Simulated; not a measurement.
# Si: gaps at several levels of theory

Aim: the gap, band edges and levels at named points of Si.

Computed with an electronic-structure code (DFT PBEsol, scalar-relativistic, plane waves, PAW, unless a step's input says otherwise).

That is the level of the relaxation; later steps name their own.

**Measured values to compare with.**

Silicon, diamond-cubic phase (Si-I, Fd-3m): measured properties

Q: What are the lattice dimensions?
A: X-ray diffraction at room temperature on 99.999% pure silicon compressed in helium gives a zero-pressure volume of 20.021 ± 0.001 Å³ per atom from a Vinet fit [2]. A Birch–Murnaghan fit to the same data gives about 0.01 Å³ less [2], so the choice of equation outweighs the quoted error. EXAFS on a reference crystal gives a Si–Si distance of 2.355 ± 0.003 Å [8]. A static calculation omits zero-point expansion, which enlarges the volume by roughly 0.5%; thermal expansion up to room temperature adds much less.

Q: How stiff is the crystal?
A: Phonon imaging of an undoped [100] platelet at ambient conditions gives C₁₁ = 165.7, C₁₂ = 63.9 and C₄₄ = 79.5 GPa, from a fit that leaves out the undetected fast transverse mode [6]. At 7.75 GPa the constants are 196.9, 104 and 80 GPa [6]. The ambient set implies a bulk modulus near 98 GPa, the usual value. The Vinet fit gives 101.5 ± 0.3 GPa with a pressure derivative of 3.43 ± 0.05 [2]; this derivative is unusually low (about 4.2 is usual), and since the two parameters are correlated, they are best used together. For the third-order combination C₁₁₁ + 2C₁₁₂, phonon imaging gives −1860 GPa, beside −1854 and −1729 GPa quoted from earlier experiments [6].

Q: What is the band gap?
A: The indirect optical gap is 1.1230 ± 0.0023 eV at 293 K, measured by transmittance on a non-irradiated, high-resistivity phosphorus-doped crystal [1]. It is the intercept of a straight line fitted to the square root of the absorption coefficient between 1.2 and 1.3 eV [1], so it still contains phonon and exciton energies. Electron–phonon coupling places the gap below that of a static lattice: zero-point motion lowers it by roughly 0.06 eV, and warming to room temperature by roughly another 0.05 eV.

Q: What other spectroscopic values are there?
A: Second-derivative ellipsometry at room temperature places the E₁ and E₂ critical points at 3.4 and 4.3 eV; the silicon wafer lay under a suboxide layer, and the source assigns both features to the wafer [4]. The refractive index, derived from reflectance, is 3.476 ± 0.014 at 1543 nm and 3.441 ± 0.025 at 2140 nm [3]. At 2504 and 3011 nm it is 3.31 and 3.30, each ± 0.16 [3]; this apparent drop lies within the error and should not be read as dispersion. The Raman line of a silicon substrate beneath ReS₂ lies at 520.7 cm⁻¹ at room temperature [5]. In photoemission from clean p-type Si(100), the Si 2p level lies 98.90 ± 0.05 eV below the valence-band edge, which was found by linear extrapolation [7].

Q: Up to what pressure does this phase persist?
A: On compression in helium at room temperature, diffraction peaks of the β-tin and Imma phases appear at 13.1 GPa, alongside those of the diamond phase [2]. This is an onset on loading, and the equilibrium transition pressure may be lower.

Sources

[1] "Influence of radiation damage on the absorption of near-infrared light in silicon" (2019, arXiv:1905.03874)
[2] "Quasi-hydrostatic equation of state of silicon up to 1 megabar at ambient temperature" (2019, doi:10.1038/s41598-019-51931-1)
[3] "Tunable Optical Coherence Tomography in the Infrared Range Using Visible Photons" (2017, arXiv:1710.02343)
[4] "Investigation of physical and electrical properties of a suboxide layer at Si/Si-hexafluoride interface" (2024, doi:10.1038/s41598-024-63377-1)
[5] "Raman vibrational spectra of bulk to monolayer ReS2 with lower symmetry" (2015, arXiv:1502.02835)
[6] "Equation of State, Stability, Anisotropy and Nonlinear Elasticity of Diamond-Cubic (ZB) Silicon by Phonon Imaging at High Pressure" (2010, arXiv:1007.2730)
[7] "Effects of Annealing Ambient on the Characteristics of LaAlO3 Films Grown by Atomic Layer Deposition" (2017, doi:10.1186/s11671-017-1889-z)
[8] "High resolution scanning tunnelling microscopy and extended x-ray-absorption fine structure study of the (533) silicide structure on Cu(001)" (2013, arXiv:1308.2076)

Compared below:

From “Enhanced near-infrared absorber: two-step fabricated structured black silicon and its device application”, 2018, pmc:6179974, for a bulk crystal of Si at 300 K: band gap 1.12 eV (indirect).

The runs below are set against these values where they give the same quantity.

### Step 1. The system as given

The structure is cubic, space group Fd-3m (No. 227). Conventional cell: a = 5.427 Å, b = 5.427 Å, c = 5.427 Å, α = 90.00°, β = 90.00°, γ = 90.00°. Si (site symmetry -43m) is surrounded by 4 Si at 2.35 Å.

As a file:

```xyz
2
Lattice="0.0000 2.7136 2.7136 2.7136 0.0000 2.7136 2.7136 2.7136 0.0000" Properties=species:S:1:pos:R:3 pbc="T T T"
Si    0.0000    0.0000    0.0000
Si    1.3568    1.3568    1.3568
```

### Step 2. Quick check of gap, pressure and forces

File input.yaml:

```yaml
crystal:
  lattice:
    - [0.0, 2.71356, 2.71356]
    - [2.71356, 0.0, 2.71356]
    - [2.71356, 2.71356, 0.0]
  atoms:
    - { symbol: Si, position: [0.0, 0.0, 0.0] }
    - { symbol: Si, position: [0.25, 0.25, 0.25] }
basis:
  ecutwfc: 420
kpoints:
  mp_grid: { grid: [6, 6, 6] }
hamiltonian:
  xc: pbesol
scf:
  occupations: { method: gaussian, width: 0.1 }
output:
  forces: true
  stress: true
  eigenvalues: true
```

On the command line:

```bash
> dft run input.yaml --threads 2 --pin off --max-ram 5120MiB --backend cpu --events-out ev --progress --plain --runs-dir out
```

The program printed, cut to the lines that bear on the results:

```text
[...]
SCF converged after 6 iterations
Free energy (F): -1242.959137 eV
[...]
E sigma→0 (E₀):  -1242.959137 eV
Entropy (-TS):   -0.000000 eV (-0.000 meV/atom)
Fermi energy:    6.497656 eV
[...]
--- Forces (eV/Å), atoms counted from 1 ---
  atom   1  Si     0.00000000     0.00000000    -0.00000000
  atom   2  Si     0.00000000    -0.00000000     0.00000000
[...]
--- Stress (GPa, compression-positive) ---
        0.418946      -0.000000      -0.000000
       -0.000000       0.418946      -0.000000
       -0.000000      -0.000000       0.418946
  P = ⅓ Tr σ = 0.4189 GPa (4.189 kbar)
--- Band table (eV; the first three rows and the last of 16) ---
  k-point 0: bands = ["-5.7925", "6.2113", "6.2113", "6.2113", "8.7281", "8.7281", "8.7281", "9.5444"]
[...]
```

It took 0.52 s on 2 threads of Intel Xeon Platinum 8259CL at 2.50GHz (Skylake/Cascade Lake), shared host; peak memory 0.33 GiB.

Read-out: pressure 0.4 GPa, largest force 0.00 eV/Å, gap on this mesh 0.59 eV. The gap decides the next run's mesh: 12×12×12 points and a smearing of 0.02 eV.

### Step 3. The relaxation

Edit input.yaml of step 2 so:

```diff
@@ -11,3 +11,3 @@
 kpoints:
-  mp_grid: { grid: [6, 6, 6] }
+  mp_grid: { grid: [12, 12, 12] }
 hamiltonian:
@@ -15,3 +15,3 @@
 scf:
-  occupations: { method: gaussian, width: 0.1 }
+  occupations: { method: gaussian, width: 0.02 }
 output:
@@ -20 +20,10 @@
   eigenvalues: true
+  write_density: true
+  write_potential: true
+  elf: true
+  volumetric_format: npy
+relax:
+  adjacent_minimum: "off"
+  f_tol: 0.005
+  max_steps: 80
+  cell: { stress_tol: 0.05 }
```

On the command line:

```bash
> dft run input.yaml --threads 2 --pin off --max-ram 5120MiB --backend cpu --events-out ev --progress --plain --runs-dir out
```

The program printed:

```text
Warning: RAYON_NUM_THREADS=2 ignored (pool sized by the plan → 2); use --threads N
Engine: dft, x86_64-unknown-linux-gnu
Pseudopotentials: kind: paw
Pseudopotential: Si, paw, valence charge 4, recommended cutoff 420 eV (normal), Si.paw
Functional definition: PBEsol
  exchange = pbesol_x
  correlation = pbesol_c
Crystal: 2 atoms, lattice volume = 39.962 Å³
Basis set: ecut = 420 eV, 749 PW (Γ), exchange–correlation on 54×54×54 points (8 copies of the dense FFT grid, shifted against one another)
Bands: 8, of which v1, the nominal top of the filled ones, is band 4 counted from 1 (3 counted from 0)
Symmetry: 48 space group operations
Space group: Fd-3m (ITA 227), of the structure as read, at distance tolerance 3.4e-5 Å
k-points: 72 of 1728
Non-local potential: Si, projectors of the file, l = 0: 2, l = 1: 2, l = 2: 2
PAW form: soft (Blöchl's): semilocal exchange-correlation on the pseudo side does not see the compensation charge
PAW frozen core: Si, regenerated for the run's functional, and the local potential with it (the file was generated under x = pbe(κ = 0.804, μ = 0.2195149727645171), c = pbe(β = 0.06672455060314922))
PAW one-centre angular grid: Si, 110 points (default); XC on 64 Gauss nodes
Initial density: superposition of atomic densities (neutral atoms: chi_scale 0, normalization atom), corrected by the library's trained network
Initial wavefunctions: pseudopotential atomic-orbital guess
Functional: x = pbesol(κ = 0.804, μ = 0.12345679012345678), c = pbesol(β = 0.046)
SCF iter   1: F=—  HF=-1242.985247 eV  |F-HF|=—  |Δ(HF+E_count)|=         —  Δρ=2.88e-3  dr2=3.69e-3  ethr=1.77e-3  ⟨swp⟩=6.2  Hψ=5230  notcnv=0
preconditioner: auto → none  [insulator: Δε(μ)=0.436 eV  Ē_g=9.430 eV  σ=0.020 eV  W_gap=1.00  n_scr=8 (ndim 8)  ℏωp=16.6 eV  f_vac=0.000  D(μ)=0.00/eV (n_scr^D=0)  ε∞_Penn≈4.1]
SCF iter   2: F=—  HF=-1242.984824 eV  |F-HF|=—  |Δ(HF+E_count)|=   4.23e-4  Δρ=1.10e-3  dr2=4.47e-4  ethr=4.61e-5  ⟨swp⟩=2.5  Hψ=1449  notcnv=0
SCF iter   3: F=—  HF=-1242.984806 eV  |F-HF|=—  |Δ(HF+E_count)|=   1.80e-5  Δρ=1.77e-4  dr2=7.50e-6  ethr=5.59e-6  ⟨swp⟩=2.0  Hψ=864  notcnv=0
SCF iter   4: F=—  HF=-1242.984815 eV  |F-HF|=—  |Δ(HF+E_count)|=   8.89e-6  Δρ=1.64e-5  dr2=7.81e-8  ethr=9.38e-8  ⟨swp⟩=2.0  Hψ=804  notcnv=0
iter 5 did not close the SCF: its close was put off for the readings that it lacked (scf_convergence_deferred on its scf_iter line)
SCF iter   5: F=-1242.984815 eV  HF=-1242.984815 eV  |F-HF|=6.80e-10  |Δ(HF+E_count)|=   1.06e-8  Δρ=4.39e-6  dr2=4.17e-9  ethr=9.77e-10  ⟨swp⟩=1.9  Hψ=797  notcnv=0
SCF iter   6: F=-1242.984815 eV  HF=-1242.984815 eV  |F-HF|=2.05e-11  |Δ(HF+E_count)|=   1.09e-9  Δρ=4.70e-7  dr2=5.96e-11  ethr=5.22e-11  ⟨swp⟩=4.9  Hψ=2690  notcnv=0
SCF 1 converged in 6 iterations: F = -1242.984815 eV  dr2 = 5.96e-11
relax step   1: F+E_penalty+E_count = -1242.98481497 eV  Δ(F+E_penalty+E_count) = +0.000e0 eV  max|allowed force component| = 2.197e-17 eV/Å  Δτ_max = 0.0000 Å  P = +0.342 GPa  Ω = 39.962 Å³  (6 SCF iters, dr2 threshold 1.00e-7 eV, accepted)
Crystal: 2 atoms, lattice volume = 40.072 Å³
Initial density: handed on by an earlier stage of this run
Initial wavefunctions: those handed on with the density
iter 1 solved again at ethr=1.81e-7 eV; its pass at ethr=3.10e-3 eV (dr2=1.45e-5 eV) is discarded
SCF iter   1: F=—  HF=-1242.984939 eV  |F-HF|=—  |Δ(HF+E_count)|=         —  Δρ=1.62e-4  dr2=1.50e-5  ethr=1.81e-7  ⟨swp⟩=2.0  Hψ=5188  notcnv=0
preconditioner: auto → none  [insulator: Δε(μ)=0.461 eV  Ē_g=9.423 eV  σ=0.020 eV  W_gap=1.00  n_scr=8 (ndim 8)  ℏωp=16.6 eV  f_vac=0.000  D(μ)=0.00/eV (n_scr^D=0)  ε∞_Penn≈4.1]
SCF iter   2: F=—  HF=-1242.984940 eV  |F-HF|=—  |Δ(HF+E_count)|=   1.45e-6  Δρ=6.09e-5  dr2=1.86e-6  ethr=1.81e-7  ⟨swp⟩=1.6  Hψ=713  notcnv=0
SCF iter   3: F=-1242.984940 eV  HF=-1242.984940 eV  |F-HF|=2.08e-9  |Δ(HF+E_count)|=   5.30e-7  Δρ=7.06e-6  dr2=1.43e-8  ethr=2.50e-9  ⟨swp⟩=6.1  Hψ=3160  notcnv=0
SCF 2 converged in 3 iterations: F = -1242.984940 eV  dr2 = 1.43e-8
relax step   2: F+E_penalty+E_count = -1242.98493963 eV  Δ(F+E_penalty+E_count) = -1.247e-4 eV  max|allowed force component| = 9.252e-18 eV/Å  Δτ_max = 0.0000 Å  P = +0.081 GPa  Ω = 40.072 Å³  energy of the carried Pulay correction = -1.980e-5 eV  (3 SCF iters, dr2 threshold 2.00e-7 eV, accepted)
Crystal: 2 atoms, lattice volume = 40.106 Å³
iter 1 solved again at ethr=1.80e-8 eV; its pass at ethr=3.10e-3 eV (dr2=1.44e-6 eV) is discarded
SCF iter   1: F=—  HF=-1242.984936 eV  |F-HF|=—  |Δ(HF+E_count)|=         —  Δρ=5.20e-5  dr2=1.48e-6  ethr=1.80e-8  ⟨swp⟩=2.0  Hψ=5183  notcnv=0
preconditioner: auto → none  [insulator: Δε(μ)=0.464 eV  Ē_g=9.419 eV  σ=0.020 eV  W_gap=1.00  n_scr=8 (ndim 8)  ℏωp=16.6 eV  f_vac=0.000  D(μ)=0.00/eV (n_scr^D=0)  ε∞_Penn≈4.1]
SCF iter   2: F=—  HF=-1242.984942 eV  |F-HF|=—  |Δ(HF+E_count)|=   5.90e-6  Δρ=2.06e-5  dr2=2.02e-7  ethr=1.80e-8  ⟨swp⟩=1.5  Hψ=678  notcnv=0
SCF iter   3: F=-1242.984942 eV  HF=-1242.984942 eV  |F-HF|=6.57e-10  |Δ(HF+E_count)|=   4.27e-8  Δρ=2.60e-6  dr2=1.89e-9  ethr=2.05e-10  ⟨swp⟩=5.9  Hψ=3005  notcnv=0
SCF 3 converged in 3 iterations: F = -1242.984942 eV  dr2 = 1.89e-9
relax step   3: F+E_penalty+E_count = -1242.98494219 eV  Δ(F+E_penalty+E_count) = -2.560e-6 eV  max|allowed force component| = 8.789e-17 eV/Å  Δτ_max = 0.0000 Å  P = +0.001 GPa  Ω = 40.106 Å³  energy of the carried Pulay correction = -2.598e-5 eV  (3 SCF iters, dr2 threshold 1.64e-8 eV, accepted)
Initial wavefunctions: pseudopotential atomic-orbital guess (no wavefunctions were taken with the density)
iter 1 solved again at ethr=8.46e-8 eV; its pass at ethr=3.10e-3 eV (dr2=6.77e-6 eV) is discarded
SCF iter   1: F=—  HF=-1242.984961 eV  |F-HF|=—  |Δ(HF+E_count)|=         —  Δρ=3.61e-6  dr2=2.20e-9  ethr=8.46e-8  ⟨swp⟩=3.0  Hψ=6993  notcnv=0
SCF iter   2: F=—  HF=-1242.984967 eV  |F-HF|=—  |Δ(HF+E_count)|=   6.11e-6  Δρ=1.82e-6  dr2=5.45e-10  ethr=2.75e-11  ⟨swp⟩=2.0  Hψ=868  notcnv=0
SCF iter   3: F=-1242.984967 eV  HF=-1242.984967 eV  |F-HF|=2.50e-12  |Δ(HF+E_count)|=  8.74e-10  Δρ=2.28e-7  dr2=1.73e-11  ethr=1.00e-12  ⟨swp⟩=4.5  Hψ=2813  notcnv=0
SCF 4 converged in 3 iterations: F = -1242.984967 eV  dr2 = 1.73e-11
relax step   4: F+E_penalty+E_count = -1242.98496709 eV  Δ(F+E_penalty+E_count) = -2.490e-5 eV  max|allowed force component| = 4.452e-17 eV/Å  Δτ_max = 0.0000 Å  P = +0.002 GPa  Ω = 40.106 Å³  stress off target by 1.74e-3 GPa  SCF on the basis re-selected at this cell (its energy is not comparable with the rows above)  (3 SCF iters)
basis re-selected at this cell: Δ(F+E_penalty+E_count) = -2.490e-5 eV, ΔP = +0.001 GPa vs the last step (what re-selecting the basis moved, of the pressure what is left beyond the Pulay correction that the steps carried, after the strain that the cell walked since its last selection, with what the two solves' SCF thresholds leave and, on support functions, any second-order correction that the steps lacked; it is no measure of the basis error at this ecutwfc). This SCF's stress stands 1.74e-3 GPa from its target on what of the cell is left free (relax.cell.stress_tol is 5.00e-2 GPa) and its largest allowed force component is 4.45e-17 eV/Å (relax.f_tol is 5.00e-3 eV/Å): within both
SCF converged after 3 iterations
Free energy (F): -1242.984967 eV
Harris-Foulkes:  -1242.984967 eV  (|F-HF|=2.50e-12)
Internal energy: -1242.984967 eV  (E = F + TS)
E sigma→0 (E₀):  -1242.984967 eV
Fermi energy:    6.396484 eV
--- Per-component energies (eV) ---
  E_band       = 8.671196
  E_kinetic    = 80.521769
  E_local      = -54.700431  (includes V_loc(G=0)·N_el)
  E_nonlocal   = 52.107920
  E_hartree    = 14.648918
  E_xc         = -109.328423
  E_vxc        = -93.622232  (∫ρ·V_xc dr)
  E_paw        = -997.889182  (= ΣΔE_a)
  E_vpaw       = -4.933702  (= ΣTr[D̂ρ^β])
  E_aug_tail   = 0.000012  (compensation charges beyond the density's cutoff)
  E_ewald      = -228.408671
  E_core_change = 0.063121  (= ΣΔE_core)
  E_smearing   = -0.000000  (= −TS)
  E_closure    = -0.000000  (closes the sum)
  Σ components = -1242.984967   (vs F -1242.984967, Δ=0.00e0)
--- Forces (eV/Å), atoms counted from 1 ---
  atom   1  Si     0.00000000     0.00000000    -0.00000000
  atom   2  Si     0.00000000     0.00000000     0.00000000
  max |Σ_I F_I| component: 1.85e-17 eV/Å
--- Stress (GPa, compression-positive) ---
        0.001743      -0.000000      -0.000000
       -0.000000       0.001743      -0.000000
       -0.000000      -0.000000       0.001743
  P = ⅓ Tr σ = 0.0017 GPa (0.017 kbar)
--- Band table (eV; the first three rows and the last of 72) ---
  k-point 0: bands = ["-5.8122", "6.1646", "6.1646", "6.1646", "8.6840", "8.6840", "8.6840", "9.4568"]
  k-point 1: bands = ["-5.7210", "5.2967", "6.0192", "6.0192", "8.7183", "8.8970", "8.8970", "10.1272"]
  k-point 2: bands = ["-5.4502", "3.7673", "5.7107", "5.7107", "8.4479", "9.3336", "9.3336", "11.5459"]
  k-point 71: bands = ["-1.4903", "-1.4903", "2.2679", "2.2679", "10.3403", "10.3403", "11.1035", "11.1035"]
--- Relaxed structure (3 steps of the walk, 3 accepted, 1 SCFs on fresh bases) ---
  F+E_penalty+E_count = -1242.98496709 eV   max|allowed force component| = 4.452e-17 eV/Å   (the final SCF, on the basis selected at the relaxed cell)
  cell:  # Å, volume = 40.1060 Å³
    - [-3.4393761222045216e-34, 2.7168139163318465, 2.7168139163318465]
    - [2.7168139163318465, -7.260905146876214e-34, 2.7168139163318465]
    - [2.7168139163318465, 2.7168139163318465, 2.292917414803016e-34]
  atoms:
    - { symbol: Si, position: [2.1440150111550058e-35, -1.7004256985022458e-35, 4.06623536598363e-35] }
    - { symbol: Si, position: [0.25, 0.25, 0.25] }
```

It took 3.8 s on 2 threads of Intel Xeon Platinum 8259CL at 2.50GHz (Skylake/Cascade Lake), shared host; peak memory 0.4 GiB.

The steps of the relaxation:

```csv
step,E - E(step 1) (eV/cell),largest force component (eV/Å),pressure (GPa),volume (Å³)
1,0.0000,0.0000,0.34,39.96
2,-0.0001,0.0000,0.08,40.07
3,-0.0001,0.0000,0.00,40.11
4,-0.0002,0.0000,0.00,40.11
```

Step 1 is the start. Step 4 repeats the geometry before it on a plane-wave basis chosen anew for that cell, so its energy need not be comparable with the rows above.

Lengths and angles in the start's conventional setting:

|  | before | after | change |
| --- | --- | --- | --- |
| a (Å) | 5.427 | 5.434 | +0.1 % |
| b (Å) | 5.427 | 5.434 | +0.1 % |
| c (Å) | 5.427 | 5.434 | +0.1 % |
| volume (Å³/atom) | 19.98 | 20.05 | +0.4 % |
| shortest distance (Å) | 2.350 | 2.353 | +0.1 % |
| space group (0.01 Å) | Fd-3m | Fd-3m | same |

Forces and stress were held to the start's 48 operations: a distortion of lower symmetry was not tested.

The maps below are laid out on this run's own conventional cell (a, b, c = 5.434, 5.434, 5.434 Å).

Density in a lattice plane of the grid's cell (edges 5.43 and 5.43 Å, at 0.000 of the third edge), which holds Si.

Ten even steps from ' ' (0.02 e/Å³) to '@' (0.39 e/Å³):
```
::==##@@%%**--::..              ..::--**%%@@##==
##%%@@@@%%**--::..              ..::--**%%@@@@%%
@@@@@@%%##++--::::....      ....::::--++##%%@@@@
********++==----::::::::::::::::::----==++******
------------------------------------------------
::::::::::----==++**************++==----::::::::
    ....::::--++##%%@@@@@@@@@@%%##++--::::....  
        ..::--**%%@@@@%%##%%@@@@%%**--::..      
        ..::--**%%@@##==::==##@@%%**--::..      
        ..::--**%%%%++::  ::++%%%%**--::..      
        ..::--**%%@@##==::==##@@%%**--::..      
        ..::--**%%@@@@%%##%%@@@@%%**--::..      
    ....::::--++##%%@@@@@@@@@@%%##++--::::....  
::::::::::----==++**************++==----::::::::
------------------------------------------------
********++==----::::::::::::::::::----==++******
@@@@@@%%##++--::::....      ....::::--++##%%@@@@
##%%@@@@%%**--::..              ..::--**%%@@@@%%
::==##@@%%**--::..              ..::--**%%@@##==
  ::++%%%%**--::..              ..::--**%%%%++::
```
Columns run along the first of these edges and rows up along the second, over one cell in 24 and 20 even steps from the bottom left corner. Atoms in the plane (fractional): Si at (0.00, 0.00), Si at (0.50, 0.50).

ELF in the same plane.

Values, 12 rows by 12 columns:
```
0.30 0.55 0.74 0.53 0.19 0.06 0.03 0.06 0.19 0.53 0.74 0.55
0.64 0.74 0.75 0.53 0.30 0.19 0.15 0.19 0.30 0.53 0.75 0.74
0.48 0.53 0.53 0.48 0.53 0.53 0.48 0.53 0.53 0.48 0.53 0.53
0.15 0.19 0.30 0.53 0.75 0.74 0.64 0.74 0.75 0.53 0.30 0.19
0.03 0.06 0.19 0.53 0.74 0.55 0.30 0.55 0.74 0.53 0.19 0.06
0.02 0.03 0.15 0.48 0.64 0.30 0.54 0.30 0.64 0.48 0.15 0.03
0.03 0.06 0.19 0.53 0.74 0.55 0.30 0.55 0.74 0.53 0.19 0.06
0.15 0.19 0.30 0.53 0.75 0.74 0.64 0.74 0.75 0.53 0.30 0.19
0.48 0.53 0.53 0.48 0.53 0.53 0.48 0.53 0.53 0.48 0.53 0.53
0.64 0.74 0.75 0.53 0.30 0.19 0.15 0.19 0.30 0.53 0.75 0.74
0.30 0.55 0.74 0.53 0.19 0.06 0.03 0.06 0.19 0.53 0.74 0.55
0.54 0.30 0.64 0.48 0.15 0.03 0.02 0.03 0.15 0.48 0.64 0.30
```
Columns run along the first of these edges and rows up along the second, over one cell in 12 and 12 even steps from the bottom left corner. Atoms in the plane (fractional): Si at (0.00, 0.00), Si at (0.50, 0.50).

Both are smooth fields of the valence electrons: close to the nuclei they are not physical.

The highest ELF values outside the cores: 0.95 on the Si–Si line, 1.0 Å from Si.

[end of part 1 of 2]
